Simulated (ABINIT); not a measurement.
# Nb3Au (Pm-3n) in ABINIT: reference runs

Reference runs on Nb3Au: the cell as given and a disturbed copy.

Program: ABINIT 10.8.3 (patched build). These are calculated values, not measurements. Logs are shortened: lines on timing, memory, paths and dates and some standing lists are left out, and cuts for length are marked. The log counts tension as positive stress, the text compression.

### Step 1. Starting point

It takes space group Pm-3n (No. 223, cubic). The conventional cell has a = 5.215 Å, b = 5.215 Å, c = 5.215 Å, α = 90.00°, β = 90.00°, γ = 90.00°. Au (site symmetry m-3) has 12 Nb at 2.92 Å as nearest neighbours. Nb (site symmetry -4m2) has 2 Nb at 2.61 Å and 4 Au at 2.92 Å as nearest neighbours.

### Step 2. Single point, PBE

Input file run.abi:

```
# Pseudopotentials
pp_dirpath "./"
pseudos "Au.GGA_PBE-JTH.xml, Nb.GGA_PBE-JTH.xml"

# Structure
structure "poscar:POSCAR"
natom 8

# Plane-wave basis
ecut 20.0
pawecutdg 40.0
pawxcdev 0

# k points
kptopt 1
ngkpt 5 5 5
nshiftk 1
shiftk 0.0 0.0 0.0

# Exchange and correlation
ixc 11

# Bands and occupations
nband 60
occopt 3
tsmear 0.00183747

# SCF cycle
nstep 100
tolvrs 1.0e-9

# Output
iomode 3
prtwf 0
prtden 0
prteig 0
prtebands 0
```

Input file POSCAR:

```
Nb3Au
1.0
    5.2150000000      0.0000000000      0.0000000000
    0.0000000000      5.2150000000      0.0000000000
    0.0000000000      0.0000000000      5.2150000000
Au Nb
2 6
Direct
    0.5000000000      0.5000000000      0.5000000000  Au
    0.0000000000      0.0000000000      0.0000000000  Au
    0.0000000000      0.5000000000      0.2500000000  Nb
    0.0000000000      0.5000000000      0.7500000000  Nb
    0.5000000000      0.2500000000      0.0000000000  Nb
    0.7500000000      0.0000000000      0.5000000000  Nb
    0.5000000000      0.7500000000      0.0000000000  Nb
    0.2500000000      0.0000000000      0.5000000000  Nb
```

Potentials or basis: JTH PAW PBE v2.0.

The run is started by

```
$ mpirun --bind-to none -np 4 abinit run.abi > log 2>&1
```

run.abo:

```text
.Version 10.8.3 of ABINIT
 Symmetries : space group Pm -3 n (#223); Bravais cP (primitive cubic)
================================================================================
 Values of the parameters that define the memory need of the present run
     intxc =       0    ionmov =       0      iscf =      17    lmnmax =      18
     lnmax =       6     mgfft =      40  mpssoang =       3    mqgrid =    3001
     natom =       8  nloc_mem =       2    nspden =       1   nspinor =       1
    nsppol =       1      nsym =      48    n1xccc =       1    ntypat =       2
    occopt =       3   xclevel =       2
       mpw =        4098          nfft =       64000          nkpt =          10
Pmy_natom=         2
 PAW method is used; the additional fine FFT grid is defined by:
   mgfftf=        60    nfftf =    216000
================================================================================
================================================================================

--------------------------------------------------------------------------------
------------- Echo of variables that govern the present computation ------------
--------------------------------------------------------------------------------
 -outvars: echo values of preprocessed input variables --------
            acell      1.0000000000E+00  1.0000000000E+00  1.0000000000E+00 Bohr
              amu      1.96966540E+02  9.29063800E+01
             ecut      2.00000000E+01 Hartree
              ixc          11
         kptrlatt        5    0    0      0    5    0      0    0    5
          kptrlen      4.92746087E+01
            natom           8
            nband          60
            ngfft          40      40      40
          ngfftdg          60      60      60
             nkpt          10
            nstep         100
             nsym          48
           ntypat           2
           occopt           3
        pawecutdg      4.00000000E+01 Hartree
         pawxcdev           0
           prtden           0
        prtebands           0
           prteig           0
            prtwf           0
            rprim      9.8549217466E+00  0.0000000000E+00  0.0000000000E+00
                       0.0000000000E+00  9.8549217466E+00  0.0000000000E+00
                       0.0000000000E+00  0.0000000000E+00  9.8549217466E+00
          spgroup         223
           tolvrs      1.00000000E-09
           tsmear      1.83747000E-03 Hartree
            typat      1  1  2  2  2  2  2  2
           useylm           1
           xangst      2.6075000000E+00  2.6075000000E+00  2.6075000000E+00
                       0.0000000000E+00  0.0000000000E+00  0.0000000000E+00
                       0.0000000000E+00  2.6075000000E+00  1.3037500000E+00
                       0.0000000000E+00  2.6075000000E+00  3.9112500000E+00
                       2.6075000000E+00  1.3037500000E+00  0.0000000000E+00
                       3.9112500000E+00  0.0000000000E+00  2.6075000000E+00
                       2.6075000000E+00  3.9112500000E+00  0.0000000000E+00
                       1.3037500000E+00  0.0000000000E+00  2.6075000000E+00
            xcart      4.9274608733E+00  4.9274608733E+00  4.9274608733E+00
                       0.0000000000E+00  0.0000000000E+00  0.0000000000E+00
                       0.0000000000E+00  4.9274608733E+00  2.4637304367E+00
                       0.0000000000E+00  4.9274608733E+00  7.3911913100E+00
                       4.9274608733E+00  2.4637304367E+00  0.0000000000E+00
                       7.3911913100E+00  0.0000000000E+00  4.9274608733E+00
                       4.9274608733E+00  7.3911913100E+00  0.0000000000E+00
                       2.4637304367E+00  0.0000000000E+00  4.9274608733E+00
             xred      5.0000000000E-01  5.0000000000E-01  5.0000000000E-01
                       0.0000000000E+00  0.0000000000E+00  0.0000000000E+00
                       0.0000000000E+00  5.0000000000E-01  2.5000000000E-01
                       0.0000000000E+00  5.0000000000E-01  7.5000000000E-01
                       5.0000000000E-01  2.5000000000E-01  0.0000000000E+00
                       7.5000000000E-01  0.0000000000E+00  5.0000000000E-01
                       5.0000000000E-01  7.5000000000E-01  0.0000000000E+00
                       2.5000000000E-01  0.0000000000E+00  5.0000000000E-01
            znucl       79.00000   41.00000

================================================================================

 chkinp: Checking input parameters for consistency.

================================================================================
== DATASET  1 ==================================================================

--- !DatasetInfo
iteration_state: {dtset: 1, }
dimensions: {natom: 8, nkpt: 10, mband: 60, nsppol: 1, nspinor: 1, nspden: 1, mpw: 4098, }
cutoff_energies: {ecut:  20.0, pawecutdg:  40.0, }
electrons: {nelect:   1.00000000E+02, charge:   0.00000000E+00, occopt:   3.00000000E+00, tsmear:   1.83747000E-03, }
meta: {optdriver: 0, ionmov: 0, optcell: 0, iscf: 17, paral_kgb: 0, }
...

 Exchange-correlation functional for the present dataset will be:
  GGA: Perdew-Burke-Ernzerhof functional - ixc=11
  J.P.Perdew, K.Burke, M.Ernzerhof, PRL 77, 3865 (1996)

 Real(R)+Recip(G) space primitive vectors, cartesian coordinates (Bohr,Bohr^-1):
 R(1)=  9.8549217  0.0000000  0.0000000  G(1)=  0.1014721  0.0000000  0.0000000
 R(2)=  0.0000000  9.8549217  0.0000000  G(2)=  0.0000000  0.1014721  0.0000000
 R(3)=  0.0000000  0.0000000  9.8549217  G(3)=  0.0000000  0.0000000  0.1014721
 Unit cell volume ucvol=  9.5710490E+02 bohr^3
[... 140 lines left out ...]
    6       0.000000000000      0.000000000000      0.000000000000
    7       0.000000000000      0.000000000000      0.000000000000
    8       0.000000000000      0.000000000000      0.000000000000

 cartesian coordinates (angstrom) at end:
    1      2.60750000000000     2.60750000000000     2.60750000000000
    2      0.00000000000000     0.00000000000000     0.00000000000000
    3      0.00000000000000     2.60750000000000     1.30375000000000
    4      0.00000000000000     2.60750000000000     3.91125000000000
    5      2.60750000000000     1.30375000000000     0.00000000000000
    6      3.91125000000000     0.00000000000000     2.60750000000000
    7      2.60750000000000     3.91125000000000     0.00000000000000
    8      1.30375000000000     0.00000000000000     2.60750000000000

 cartesian forces (hartree/bohr) at end:
    1      0.00000000000000     0.00000000000000     0.00000000000000
    2      0.00000000000000     0.00000000000000     0.00000000000000
    3      0.00000000000000     0.00000000000000    -0.00000000000000
    4      0.00000000000000     0.00000000000000     0.00000000000000
    5      0.00000000000000    -0.00000000000000     0.00000000000000
    6     -0.00000000000000     0.00000000000000     0.00000000000000
    7      0.00000000000000    -0.00000000000000     0.00000000000000
    8     -0.00000000000000     0.00000000000000     0.00000000000000
 frms,max,avg= 6.0068897E-31 1.3341234E-30   0.000E+00  0.000E+00  0.000E+00 h/b

 cartesian forces (eV/Angstrom) at end:
    1      0.00000000000000     0.00000000000000     0.00000000000000
    2      0.00000000000000     0.00000000000000     0.00000000000000
    3      0.00000000000000     0.00000000000000    -0.00000000000000
    4      0.00000000000000     0.00000000000000     0.00000000000000
    5      0.00000000000000    -0.00000000000000     0.00000000000000
    6     -0.00000000000000     0.00000000000000     0.00000000000000
    7      0.00000000000000    -0.00000000000000     0.00000000000000
    8     -0.00000000000000     0.00000000000000     0.00000000000000
 frms,max,avg= 3.0888669E-29 6.8603384E-29   0.000E+00  0.000E+00  0.000E+00 e/A
 length scales=  1.000000000000  1.000000000000  1.000000000000 bohr
              =  0.529177210544  0.529177210544  0.529177210544 angstroms
 Fermi (or HOMO) energy (hartree) =   0.47660   Average Vxc (hartree)=  -0.45233
 Eigenvalues (hartree) for nkpt=  10  k points:
 kpt#   1, nband= 60, wtk=  0.00800, kpt=  0.0000  0.0000  0.0000 (reduced coord)
  -1.54166   -1.53854   -1.53854   -1.52932   -1.52932   -1.52932   -0.69355   -0.69355
  -0.68729   -0.66814   -0.66814   -0.66814   -0.65367   -0.65367   -0.65367   -0.65262
  -0.65262   -0.65262   -0.64901   -0.64901   -0.64901   -0.62119   -0.62119   -0.62119
   0.19273    0.26227    0.26227    0.27727    0.27727    0.27727    0.27911    0.28360
   0.28360    0.29456    0.29456    0.29456    0.35678    0.35678    0.35678    0.38377
   0.39189    0.39189    0.39189    0.39883    0.39883    0.41586    0.43432    0.43432
   0.43432    0.47924    0.47924    0.48419    0.48419    0.48419    0.56089    0.56089
   0.56089    0.59790    0.59790    0.62203
      occupation numbers for kpt#   1
   2.00000    2.00000    2.00000    2.00000    2.00000    2.00000    2.00000    2.00000
   2.00000    2.00000    2.00000    2.00000    2.00000    2.00000    2.00000    2.00000
   2.00000    2.00000    2.00000    2.00000    2.00000    2.00000    2.00000    2.00000
   2.00000    2.00000    2.00000    2.00000    2.00000    2.00000    2.00000    2.00000
   2.00000    2.00000    2.00000    2.00000    2.00000    2.00000    2.00000    2.00000
   2.00000    2.00000    2.00000    2.00000    2.00000    2.00000    2.00000    2.00000
   2.00000    0.38391    0.38391    0.03169    0.03169    0.03169    0.00000    0.00000
   0.00000    0.00000    0.00000    0.00000
 prteigrs : prtvol=0 or 1, do not print more k-points.

--- !EnergyTerms
iteration_state     : {dtset: 1, }
comment             : Components of total free energy in Hartree
kinetic             :  9.64056974718483E+01
hartree             :  6.02028896861352E+01
xc                  : -4.58170685387371E+01
Ewald energy        : -3.66415233453898E+02
psp_core            :  1.71726120122707E+01
local_psp           : -2.67693003115591E+02
PAW spherical_terms :  9.26230538143849E+01
internal            : -4.13521052123587E+02
'-kT*entropy'       : -4.79927176700780E-03
total_energy        : -4.13525851395354E+02
total_energy_eV     : -1.12526116650171E+04
...

--- !EnergyTermsDC
iteration_state     : {dtset: 1, }
comment             : '"Double-counting" decomposition of free energy'
band_energy         : -2.38835031972670E+01
Ewald energy        : -3.66415233453898E+02
psp_core            :  1.71726120122707E+01
xc_dc               : -5.19737080631017E+01
PAW spherical_terms :  1.15787748274488E+01
internal            : -4.13521057874547E+02
'-kT*entropy'       : -4.79927176700780E-03
total_energy_dc     : -4.13525857146314E+02
total_energy_dc_eV  : -1.12526118215087E+04
...

--- !EnergyTermsWithPAWCore
iteration_state     : {dtset: 1, }
comment             : 'Components of total free energy, including PAW core contributions'
Total energy        : -6.09439198641471E+04
Total energy DC     : -6.09439198698980E+04
Total energy (eV)   : -1.65836854276742E+06
Total energy DC (eV): -1.65836854292391E+06
...

 Cartesian components of stress tensor (hartree/bohr^3)
  sigma(1 1)= -7.73311842E-05  sigma(3 2)=  0.00000000E+00
  sigma(2 2)= -7.73311842E-05  sigma(3 1)=  0.00000000E+00
  sigma(3 3)= -7.73311842E-05  sigma(2 1)=  0.00000000E+00

-Cartesian components of stress tensor (GPa)         [Pressure=  2.2752E+00 GPa]
- sigma(1 1)= -2.27516199E+00  sigma(3 2)=  0.00000000E+00
- sigma(2 2)= -2.27516199E+00  sigma(3 1)=  0.00000000E+00
- sigma(3 3)= -2.27516199E+00  sigma(2 1)=  0.00000000E+00

== END DATASET(S) ==============================================================
================================================================================

 -outvars: echo values of variables after computation  --------
            acell      1.0000000000E+00  1.0000000000E+00  1.0000000000E+00 Bohr
           etotal     -4.1352585715E+02
            fcart      2.6682468094E-31  4.3359010653E-31  1.6009480856E-31
                       2.6682468094E-31  4.3359010653E-31  1.6009480856E-31
                       2.6682468094E-31  4.3359010653E-31 -1.3341234047E-30
                       2.6682468094E-31  4.3359010653E-31  3.7355455332E-31
                       2.6682468094E-31 -1.2740878515E-30  1.6009480856E-31
                      -3.7355455332E-31  4.3359010653E-31  1.6009480856E-31
                       2.6682468094E-31 -1.3274527877E-30  1.6009480856E-31
                      -1.2273935323E-30  4.3359010653E-31  1.6009480856E-31
            rprim      9.8549217466E+00  0.0000000000E+00  0.0000000000E+00
                       0.0000000000E+00  9.8549217466E+00  0.0000000000E+00
                       0.0000000000E+00  0.0000000000E+00  9.8549217466E+00
           strten     -7.7331184244E-05 -7.7331184244E-05 -7.7331184244E-05
                       0.0000000000E+00  0.0000000000E+00  0.0000000000E+00
           xangst      2.6075000000E+00  2.6075000000E+00  2.6075000000E+00
                       0.0000000000E+00  0.0000000000E+00  0.0000000000E+00
                       0.0000000000E+00  2.6075000000E+00  1.3037500000E+00
                       0.0000000000E+00  2.6075000000E+00  3.9112500000E+00
                       2.6075000000E+00  1.3037500000E+00  0.0000000000E+00
                       3.9112500000E+00  0.0000000000E+00  2.6075000000E+00
                       2.6075000000E+00  3.9112500000E+00  0.0000000000E+00
                       1.3037500000E+00  0.0000000000E+00  2.6075000000E+00
             xred      5.0000000000E-01  5.0000000000E-01  5.0000000000E-01
                       0.0000000000E+00  0.0000000000E+00  0.0000000000E+00
                       0.0000000000E+00  5.0000000000E-01  2.5000000000E-01
                       0.0000000000E+00  5.0000000000E-01  7.5000000000E-01
                       5.0000000000E-01  2.5000000000E-01  0.0000000000E+00
                       7.5000000000E-01  0.0000000000E+00  5.0000000000E-01
                       5.0000000000E-01  7.5000000000E-01  0.0000000000E+00
                       2.5000000000E-01  0.0000000000E+00  5.0000000000E-01
 Calculation completed.
```

It took 78 s on 4 MPI ranks of Arm Neoverse V1, shared host; peak memory 0.64 GiB.

What came out:

* Free energy: -11252.6118 eV
* Pressure: 2.3 GPa
* Band gap on the k mesh: none (metal or under the smearing width)
* Valence electrons inside the program's atomic spheres: Au 9.66; Nb 10.17

Spin-orbit coupling is left out, which matters for the levels of Au.

### Step 3. Single point, PBE

Input file run.py:

```python
import json, os
import numpy as np
from ase.units import GPa
from ase.calculators.abinit import Abinit, AbinitProfile
from ase.io import read

atoms = read('Nb3Au.cif')

profile = AbinitProfile(command='mpirun --bind-to none -np 4 abinit', pp_paths=[os.path.abspath('pseudos')])
params = dict(
    pps='pawxml', xc='PBE',
    ecut=544.2277,
    pawecutdg=1088.4554,
    pawxcdev=0,
    kptopt=1,
    ngkpt=[5, 5, 5],
    nshiftk=1,
    shiftk=[0.0, 0.0, 0.0],
    ixc=11,
    nband=60,
    occopt=3,
    tsmear=0.05,
    nstep=100,
    tolvrs=1e-09,
    prtwf=0,
    prtden=0,
)

atoms.calc = Abinit(profile=profile, directory='run', **params)
energy = atoms.get_potential_energy()
forces = atoms.get_forces()
stress = atoms.get_stress()
print(f'energy {energy:.6f} eV')
print('forces (eV/A)')
print(np.round(forces, 5))
print('stress (GPa, Voigt, tension positive)', np.round(stress / GPa, 4))
json.dump(dict(energy=energy, forces=forces.tolist(), stress=stress.tolist(), cell=atoms.cell.tolist(), frac=atoms.get_scaled_positions(wrap=False).tolist()), open('results.json', 'w'))
```

Input file Nb3Au.cif:

```cif
data_Nb3Au
_cell_length_a 5.21500000
_cell_length_b 5.21500000
_cell_length_c 5.21500000
_cell_angle_alpha 90.00000000
_cell_angle_beta 90.00000000
_cell_angle_gamma 90.00000000
_space_group_name_H-M_alt 'P1'
_space_group_name_Hall 'P 1'
_space_group_IT_number 1
loop_
_space_group_symop_operation_xyz
'x,y,z'
loop_
_atom_site_label
_atom_site_type_symbol
_atom_site_symmetry_multiplicity
_atom_site_Wyckoff_symbol
_atom_site_fract_x
_atom_site_fract_y
_atom_site_fract_z
_atom_site_occupancy
Au1 Au 1 a 0.5000000000 0.5000000000 0.5000000000 1
Au2 Au 1 a 0.0000000000 0.0000000000 0.0000000000 1
Nb1 Nb 1 a 0.0000000000 0.5000000000 0.2500000000 1
Nb2 Nb 1 a 0.0000000000 0.5000000000 0.7500000000 1
Nb3 Nb 1 a 0.5000000000 0.2500000000 0.0000000000 1
Nb4 Nb 1 a 0.7500000000 0.0000000000 0.5000000000 1
Nb5 Nb 1 a 0.5000000000 0.7500000000 0.0000000000 1
Nb6 Nb 1 a 0.2500000000 0.0000000000 0.5000000000 1
```

Potentials or basis: JTH PAW PBE v2.0.

The run is started by

```
$ python run.py
```

Run time: 78 s. Hardware: 4 threads of Arm Neoverse V1, shared host; peak memory 0.6 GiB.

Results (log left out):

```
Free energy                                           : -11252.6118 eV
Pressure                                              : 2.3 GPa
Band gap on the k mesh                                : none (metal or under the smearing width)
Valence electrons inside the program's atomic spheres : Au 9.66; Nb 10.17
```

Levels at points of the mesh, in eV from the Fermi level:
```
           k point  band 47  band 48  band 49  band 50  band 51  band 52  band 53  band 54
(0.00, 0.00, 0.00)    -1.15    -1.15    -1.15     0.07     0.07     0.21     0.21     0.21
```

The run has no spin-orbit coupling, so splittings on Au are missing.

### Step 4. Single point, PBE (atoms moved at random, drawn with an rms of 0.05 Å)

Edit run.abi of step 2 so:

```diff
@@ -5,4 +5,23 @@
 # Structure
-structure "poscar:POSCAR"
+acell 5.215 5.215 5.215 Angstrom
+rprim
+     1.0000000000     0.0000000000     0.0000000000
+     0.0000000000     1.0000000000     0.0000000000
+     0.0000000000     0.0000000000     1.0000000000
+ntypat 2
+znucl 79 41
 natom 8
+typat 1 1 2 2 2 2 2 2
+xred
+     0.4946490000     0.5022500000     0.4939440000
+    -0.0021520000     0.0024260000    -0.0062110000
+     0.0016910000     0.5050370000     0.2406030000
+     0.0073390000     0.4917640000     0.7427830000
+     0.5034340000     0.2473660000     0.0159130000
+     0.7407620000     0.0042730000     0.5026120000
+     0.4998730000     0.7548390000     0.0039760000
+     0.2477630000    -0.0039410000     0.4958450000
+chkprim 0
+chksymtnons 0
+tolsym 1.0e-6
 
@@ -25,3 +44,3 @@
 occopt 3
-tsmear 0.00183747
+tsmear 0.05 eV
 
@@ -37 +56,3 @@
 prtebands 0
+enunit 2
+prtvol 2
```

The run is started by

```
$ mpirun --bind-to none -np 4 abinit run.abi > log 2>&1
```

It took 7.8 min on 4 MPI ranks of Arm Neoverse V1, shared host; peak memory 0.88 GiB.

The run converged. Its results:

```yaml
Free_energy: -11252.5339 eV
Pressure: 2.6 GPa
Largest_force: 0.652 eV/Å
Band_gap_on_the_k_mesh: none (metal or under the smearing width)
Valence_electrons_inside_the_program's_atomic_spheres: Au 9.66; Nb 10.16, 10.14, 10.17
```

Forces in eV/Å, atoms in the order of the input:
```
Au   0.356 -0.057  0.543
Au   0.092 -0.154  0.122
Nb  -0.229  0.006  0.185
Nb  -0.283  0.196  0.084
Nb  -0.185  0.291 -0.494
Nb   0.422 -0.110 -0.075
Nb   0.044 -0.335 -0.394
Nb  -0.217  0.163  0.029
```

Stress tensor (GPa, compression positive):
```
 2.58 -0.47 -0.02
-0.47  2.98 -0.03
-0.02 -0.03  2.25
```

Levels at points of the mesh, in eV from the Fermi level:
| k point | band 48 | band 49 | band 50 | band 51 | band 52 | band 53 |
| --- | --- | --- | --- | --- | --- | --- |
| (0.00, 0.00, 0.00) | -1.15 | -1.14 | 0.00 | 0.14 | 0.20 | 0.20 |
